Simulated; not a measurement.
AlRu: the effect of functional

Crystal: AlRu.

```
Ru Al
1.0
     2.99160    0.00000    0.00000
     0.00000    2.99160    0.00000
     0.00000    0.00000    2.99160
Ru Al
1 1
Direct
  0.50000 0.50000 0.50000
  0.00000 0.00000 0.00000
```

Alike in all runs:

* Program: an electronic-structure code
* Task: band structure
* Potentials or basis: all-electron LAPW, scalar-relativistic
* Cutoff: 241 eV (chosen from the basis error)
* Basis error allowed: 0.001 eV/atom
* k mesh: 9 × 9 × 9
* Occupations: fermi-dirac, width 0.05 eV
* Spin: no spin polarisation

| functional | pressure (GPa) |
| --- | --- |
| PBEsol | -3.4 |
| LDA | -8.2 |
| r2SCAN | ? |

Q: What does the run with functional r2SCAN give?

A: Pressure -1.9 GPa.

Runs at the PBE level aren't shown here.

Timing: 3 timed runs behind this (inputs of 2 atoms) took 11 to 25 s of wall time each, on one thread of AMD EPYC 7R43 (Zen 3) or Intel Xeon at 2.5 GHz (Skylake/Cascade Lake). The hosts were shared, so the times are rough. The program was a development build.
